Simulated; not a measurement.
A plane-wave DFT run (scalar-relativistic PAW potentials unless the input names others): input and command.

```yaml
crystal:
  lattice:
    - [3.347125, 0.0, 0.0384665963]
    - [0.0, 4.5154501205, 0.0]
    - [-2.7567255468, 0.0, 4.5402607332]
  atoms:
    - { symbol: Cu, position: [0.0, 0.0, 0.0], spin: 0.85 }
    - { symbol: Cu, position: [0.0, 0.5, 0.5], spin: 0.85 }
    - { symbol: F, position: [0.2540845339, 0.3149580949, 0.2810592257], spin: 0.11 }
    - { symbol: F, position: [0.7459154661, 0.8149580949, 0.2189407743], spin: 0.11 }
    - { symbol: F, position: [0.7459154661, 0.6850419051, 0.7189407743], spin: 0.11 }
    - { symbol: F, position: [0.2540845339, 0.1850419051, 0.7810592257], spin: 0.11 }
basis:
  ecutwfc: 420
kpoints:
  mp-grid: { grid: [10, 6, 6] }
hamiltonian:
  xc: pbe
  dispersion: d3bj
  hubbard: { sites: [{ species: Cu, l: d, u_eff: 4.0 }] }
scf:
  occupations: { method: gaussian, width: 0.02 }
  max_iter: 80
output:
  forces: true
  eigenvalues: true
  stress: true
magnetization:
  spin_polarized: true
```

```bash
dft run input.yaml --threads 2 --pin off --max-ram 5120MiB --backend cpu --events-out ev --progress --plain --runs-dir out
```

Q: What will the program do with this input?

A: The program refuses it, because of a misspelt key (the key kpoints.mp_grid typed as mp-grid). With the key spelt rightly it is accepted.

Abridged log:
```
Error: YAML parse error: error: line 16 column 3: unknown field `mp-grid`, expected one of mp_grid, list, band_path, initial_grid, further_shifts
  --> <input>:16:3
   |
14 |   ecutwfc: 420
15 | kpoints:
16 |   mp-grid: { grid: [10, 6, 6] }
   |   ^ unknown field `mp-grid`, expected one of mp_grid, list, band_path, initial_grid, further_shifts
17 | hamiltonian:
18 |   xc: pbe
   |
```